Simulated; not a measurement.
ScF₃: pressure against volume

ScF₃, Pm-3m, a = 3.973 Å. The structure is a COD entry; whether it is the stable form wasn't checked. The program: LDA, PAW, 420 eV, Γ-centred 6×6×6 mesh on 4 atoms, Gaussian smearing 0.02 eV; no spin polarisation. Symmetry fixes shape and atoms, so the cell is only scaled; pressure is positive in compression.

| V (Å³/atom) | P (GPa) |
| --- | --- |
| 13.797 | ? |
| 14.267 | 12.37 |
| 14.737 | 7.55 |
| 15.208 | 3.46 |
| 15.678 | -0.01 |
| 16.148 | -2.96 |
| 16.619 | -5.47 |
| 17.246 | -8.25 |

Q: Take V0 = 15.678 Å³/atom, count pressures from its P0 = -0.01 GPa, fit the third-order Birch–Murnaghan form to the other rows, and predict the missing pressure.

A: With the Eulerian strain f = ½[(V0/V)^(2/3) − 1] and y = (P − P0)/[3f(1 + 2f)^(5/2)], the form is the line y = B0 + 1.5 B0 (B0′ − 4) f. Rows (f, y): 0.03245, 108.7; 0.02106, 107.9; 0.01025, 107.3; -0.00975, 105.9; -0.01906, 105.2; -0.03079, 104.6. Means f = 0.0006933, y = 106.60; Σ(Δf)² = 0.003005, ΣΔfΔy = 0.1978; the slope is their ratio. y = 106.6 + 65.82 f GPa, so B0 = 106.6 GPa and B0′ = 4 + 2 × (65.82)/(3 × 106.6) = 4.41. At V = 13.797, f = 0.04447, y = 109.53 and P = 18.07 GPa. The run gave 18.04 GPa, so the fit is 0.03 GPa too high, a small miss on the scale of the series.

Wall-clock times with 4 atoms in the input, where recorded: LDA single point (7 runs), 0.72 to 0.97 s each; LDA cell relaxation, 5.2 s. They ran on one thread of Intel Xeon 6975P-C (Granite Rapids). The times give a sense of scale, and aren't a controlled comparison. The hosts were shared, and the program was a development build.
